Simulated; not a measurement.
**⁸¹Br nuclear quadrupole resonance in Hg3Te2Br2**

Cell: a Materials Project structure (computed, not necessarily an observed phase), taken as it stands.

Space group I2_13 (No. 199); a = 9.7544 Å.

| site | Wyckoff | site symmetry | x | y | z |
| --- | --- | --- | --- | --- | --- |
| Hg | 12b | 2.. | 0.0000 | 0.7500 | 0.1929 |
| Te | 8a | .3. | 0.2253 | 0.7253 | 0.7747 |
| Br | 8a | .3. | 0.9878 | 0.4878 | 0.0122 |

One atom of each set is listed; the run and its k-mesh use a cell of 14 atoms with edges of 8.45, 8.45, 8.45 Å.

The numbers come from a DFT calculation (r2SCAN, plane waves and PAW, scalar-relativistic, 500 eV cutoff, Γ-centred 4×4×4 k-points, Fermi–Dirac smearing 0.02 eV).

⁸¹Br: I = 3/2, Q = 257.9 mb (year-2017 value). Static lattice, zero field.

(1) Predict the zero-field ⁸¹Br lines of each site.

(2) And for 79Br (I = 3/2, Q = 308.7 mb) on Br?

## Answers

(1) For I = 3/2 there is one line, ν = (|C_Q|/2)(1 + η²/3)^½.

```
site  atoms  V_zz (10²¹ V/m²)  C_Q (MHz)     η  line frequencies (MHz)
  Br      4             -9.57      -59.7  0.00                    29.9
```

(2) C_Q scales with Q to -71.5 MHz, with lines at 35.7 MHz.

An axis of threefold or higher order runs through Br, so V_zz lies along it and η is zero.

Without spin–orbit coupling the gradients at and beside Hg can be off by some per cent, at some sites by more.

Run time: the run behind this (14 atoms in its input) needed 1.8 min of wall time on one thread of Arm Neoverse V2. The command was `dft run input.yaml --threads 1 --pin off --max-ram 2560MiB --backend cpu --events-out ev --progress --plain --runs-dir out`. The host was shared with other jobs. The program was a development build.
